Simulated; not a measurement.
Input file:

```yaml
crystal:
  lattice:
    - [3.181615, -2.58097134, 0.0]
    - [3.181615, 2.58097134, 0.0]
    - [0.0, 0.0, 5.28294852]
  atoms:
    - { symbol: H, position: [0.9480896769, 0.0519103231, 0.7933216654] }
    - { symbol: H, position: [0.0519103231, 0.9480896769, 0.2933216654] }
    - { symbol: Cl, position: [0.7817376255, 0.2182623745, 0.0366783346] }
    - { symbol: Cl, position: [0.2182623745, 0.7817376255, 0.5366783346] }
basis:
  ecutwfc: 420
kpoints:
  mp_grid: { grid: [6, 6, 4] }
hamiltonian:
  xc: pbe
scf:
  occupations: { method: gaussian, width: 0.02 }
output:
  forces: true
  stress: true
  eigenvalues: true
```

It can be run as
```bash
dft run input.yaml --threads 1 --pin off --backend cpu --events-out ev --progress --plain --runs-dir out  # memory cap (--max-ram) not shown
```

Theory: DFT PBE, scalar-relativistic, plane waves, PAW.

Abridged output (final results; tables in files aren't shown):

```
SCF 1 converged in 6 iterations: F = -2192.189286 eV  dr2 = 6.34e-8
SCF converged after 6 iterations
Free energy (F): -2192.189286 eV
Harris-Foulkes:  -2192.189286 eV  (|F-HF|=5.97e-9)
Internal energy: -2192.189286 eV  (E = F + TS)
E sigma→0 (E₀):  -2192.189286 eV
Fermi energy:    0.287521 eV
--- Per-component energies (eV) ---
  E_band       = -107.541633
  E_kinetic    = 339.783609
  E_local      = -659.284322  (includes V_loc(G=0)·N_el)
  E_nonlocal   = 59.290930
  E_hartree    = 204.515424
  E_xc         = -228.313024
  E_vxc        = -262.070901  (∫ρ·V_xc dr)
  E_paw        = -1318.971476  (= ΣΔE_a)
  E_vpaw       = 5.711350  (= ΣTr[D̂ρ^β])
  E_aug_tail   = -0.001483  (compensation charges beyond the density's cutoff)
  E_ewald      = -589.208946
  E_smearing   =  0.000000  (= −TS)
--- Forces (eV/Å), atoms counted from 1 ---
  atom   1  H      0.00000000     0.66083269     1.45983070
  atom   2  H      0.00000000    -0.66083269     1.45983070
  atom   3  Cl     0.00000000    -1.53943471    -1.45987052
  atom   4  Cl     0.00000000     1.53943471    -1.45987052
--- Stress (GPa, compression-positive) ---
        0.420382       0.000000       0.000000
        0.000000      -5.387789       0.000000
        0.000000       0.000000     -10.637396
  P = ⅓ Tr σ = -5.2016 GPa (-52.016 kbar)
--- Band table (eV; the first three rows and the last of 39) ---
  k-point 0: bands = ["-15.8317", "-14.9835", "-6.7069", "-5.1142", "-2.7692", "-2.5181", "-2.4083", "-2.2566", "2.8317", "3.8293", "6.2448", "7.3641"]
  k-point 1: bands = ["-15.7205", "-15.1230", "-6.4590", "-5.3026", "-2.8995", "-2.6439", "-2.3823", "-2.2748", "3.5251", "4.0774", "6.5021", "6.8794"]
  k-point 2: bands = ["-15.4357", "-15.4357", "-5.8614", "-5.8614", "-2.8791", "-2.8791", "-2.3246", "-2.3246", "4.5151", "4.5151", "6.2207", "6.2207"]
  k-point 38: bands = ["-15.3155", "-15.3155", "-5.9456", "-5.9456", "-3.0824", "-3.0824", "-3.0312", "-3.0312", "4.3427", "4.3427", "7.3349", "7.3349"]
```

The calculation finished and met its thresholds.

The cell holds molecules, and where no dispersion correction was added their binding is poorly described.

Run time: the PBE single point behind this (4 atoms in its input) took 4.2 s of wall time on one thread (processor not recorded). The program was a development build.
